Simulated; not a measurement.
Density of states of CrAgS₂ (R3m, a = 3.543 Å, b = 3.543 Å, c = 20.366 Å, α = 90.00°, β = 90.00°, γ = 120.00°), in states per eV and primitive cell, averaged over bins of 0.3 eV. Theory: DFT PBE, scalar-relativistic, plane waves, PAW.

Cutoff 420 eV; k points 12×12×12 on the computed 4-atom cell (Γ-centred); Gaussian smearing, width 0.02 eV; collinear spin from starting moments 2.94 0 0 0 μB.

The cell is relaxed at this level. The states (both spins) are summed by tetrahedra on a 18×18×18 mesh at the self-consistent density. Energies are bin centres; the table starts no lower than −8 eV and ends at 6 eV, or lower where the solved bands end.

The gap is 0.81 eV at this level, with the zero inside it.

```csv
E − E_F (eV),total,Cr 3d up,S 3p up,S 3p down,Cr 3d down,Ag 4d up,Ag 4d down,Ag 5s up,Ag 5s down,Cr 4s up
-6.50,0.47,0.05,0.28,0.01,0.00,0.06,0.00,0.02,0.00,0.03
-6.20,2.02,0.14,0.78,0.44,0.04,0.24,0.13,0.07,0.04,0.07
-5.90,3.24,0.14,0.86,1.01,0.09,0.36,0.42,0.06,0.09,0.06
-5.60,2.76,0.15,1.04,0.61,0.05,0.39,0.32,0.05,0.04,0.03
-5.30,4.18,0.27,1.04,1.37,0.12,0.48,0.64,0.08,0.07,0.01
-5.00,3.79,0.22,0.66,0.93,0.14,0.80,0.83,0.05,0.09,0.01
-4.70,5.70,0.28,1.00,0.87,0.12,1.67,1.55,0.03,0.06,0.03
-4.40,8.93,0.35,1.25,1.27,0.15,2.57,3.10,0.05,0.05,0.01
-4.10,4.55,0.27,0.67,0.55,0.07,1.50,1.35,0.02,0.03,0.01
-3.80,7.60,0.45,0.72,0.86,0.15,2.83,2.42,0.03,0.02,0.02
-3.50,5.20,0.50,0.58,0.62,0.16,1.46,1.75,0.01,0.02,0.01
-3.20,5.30,0.79,1.07,0.79,0.20,1.55,0.66,0.05,0.02,0.03
-2.90,4.23,0.29,0.33,1.49,0.50,0.42,0.97,0.03,0.05,0.01
-2.60,3.48,0.53,0.65,0.81,0.27,0.54,0.47,0.05,0.03,0.01
-2.30,3.20,0.50,0.60,0.80,0.20,0.39,0.50,0.04,0.05,0.01
-2.00,3.77,0.57,0.90,0.95,0.17,0.46,0.46,0.07,0.05,0.01
-1.70,3.24,0.62,0.41,1.21,0.17,0.14,0.49,0.05,0.04,0.01
-1.40,3.50,1.82,0.43,0.64,0.08,0.17,0.17,0.04,0.02,0.03
-1.10,3.59,2.26,0.48,0.48,0.03,0.10,0.09,0.03,0.01,0.04
-0.80,3.05,1.73,0.95,0.09,0.00,0.12,0.01,0.04,0.00,0.02
-0.50,1.56,0.74,0.69,0.00,0.00,0.09,0.00,0.01,0.00,0.00
-0.20,0.00,0.00,0.00,0.00,0.00,0.00,0.00,0.00,0.00,0.00
0.10,0.00,0.00,0.00,0.00,0.00,0.00,0.00,0.00,0.00,0.00
0.40,0.16,0.04,0.01,0.00,0.06,0.00,0.00,0.01,0.01,0.00
0.70,1.63,0.45,0.21,0.05,0.55,0.02,0.01,0.07,0.07,0.00
1.00,3.06,0.67,0.38,0.12,1.30,0.02,0.02,0.09,0.14,0.00
1.30,2.95,0.75,0.52,0.09,1.13,0.02,0.01,0.07,0.08,0.00
1.60,4.42,0.95,0.86,0.18,1.82,0.03,0.02,0.04,0.15,0.00
1.90,4.43,0.33,0.40,0.26,3.08,0.01,0.02,0.01,0.10,0.00
2.20,1.79,0.01,0.03,0.23,1.27,0.00,0.01,0.02,0.05,0.00
2.50,2.06,0.01,0.04,0.36,1.20,0.00,0.01,0.05,0.10,0.01
2.80,2.96,0.03,0.11,0.63,1.49,0.01,0.02,0.18,0.08,0.02
3.10,1.62,0.05,0.18,0.27,0.45,0.01,0.01,0.28,0.05,0.02
3.40,1.67,0.07,0.27,0.16,0.17,0.02,0.01,0.38,0.14,0.02
3.70,1.67,0.04,0.14,0.22,0.21,0.01,0.01,0.26,0.25,0.02
4.00,1.65,0.02,0.07,0.27,0.22,0.00,0.01,0.18,0.34,0.02
4.30,1.01,0.01,0.04,0.11,0.08,0.00,0.00,0.09,0.21,0.02
4.60,0.84,0.01,0.04,0.03,0.03,0.00,0.00,0.08,0.07,0.03
4.90,1.01,0.01,0.04,0.05,0.04,0.00,0.00,0.06,0.09,0.03
5.20,0.79,0.00,0.02,0.03,0.02,0.00,0.00,0.02,0.05,0.02
5.50,0.96,0.01,0.03,0.02,0.01,0.00,0.00,0.02,0.02,0.05
5.80,1.48,0.01,0.05,0.02,0.01,0.00,0.00,0.02,0.02,0.08
```

The columns after the total are the main Löwdin projections on the occupied valence shells of the potentials; 3 others are left out. The rest of the total lies in those, in shells that are empty in the free atom, which aren't projected, and between the atoms.

The cell holds one magnetic atom, so it can only be ferromagnetic; an antiferromagnetic order may lie lower.

Only this magnetic start was tried.

Cost: 1 run of about 4.3 core-minutes, on Intel Xeon Platinum 8259CL (Skylake/Cascade Lake) (shared hosts).